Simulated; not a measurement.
**CuCl, one cell by several methods**

```
Cu Cl
1.0
     3.91000    0.00000    0.00000
    -1.95500    3.38616    0.00000
     0.00000    0.00000    6.42000
Cu Cl
2 2
Cartesian
  0.0000 2.2574 0.0000
  1.9550 1.1287 3.2100
  0.0000 2.2574 2.4717
  1.9550 1.1287 5.6817
```

Atom numbers follow the list: Cu1, Cu2, Cl3, Cl4.

The cell is COD entry 9008865, as deposited and not checked against the literature; nothing was relaxed.

Levels of theory: DFT, PBE, PAW with the program's default frozen-core files, scalar-relativistic; DFT, PBE, all-electron LAPW, scalar-relativistic.

For PAW: a Γ-centred 12×12×7 k mesh, Fermi–Dirac smearing of 0.03 eV, cutoff 420 eV, no spin polarisation. LAPW targets a basis error of 0.5 meV/atom. The runs share mesh, smearing and spin set-up. Plane-wave (PAW) pressures include the program's estimate of the Pulay term.

Stress and pressure are positive in compression.

Levels count from the top of the valence band.

```tsv
quantity	PAW	LAPW
pressure (GPa)	-2.44	-2.41
stress xx (GPa)	-2.30	-2.27
stress zz (GPa)	-2.72	-2.69
force on Cu1, z (eV/Å)	0.044	0.045
force on Cl3, z (eV/Å)	-0.044	-0.045
band gap (eV)	0.442	0.442
highest filled level at L (eV)	-0.759	-0.758
lowest empty level at L (eV)	3.254	3.254
highest filled level at M (eV)	-0.556	-0.555
lowest empty level at M (eV)	3.176	3.176
highest filled level at Γ (eV)	0.000	0.000
lowest empty level at Γ (eV)	0.442	0.442
```

PAW's pressure differs from the LAPW value by -0.03 GPa.

Timing: of two timed runs behind this (inputs of 4 atoms), the shorter took 33 s of wall time and the longer 80 s, on one thread (processor not recorded). Launch command: `dft run input.yaml --threads 1 --pin off --max-ram 3072MiB --backend cpu --events-out ev --progress --plain --runs-dir out`. The program was a development build.
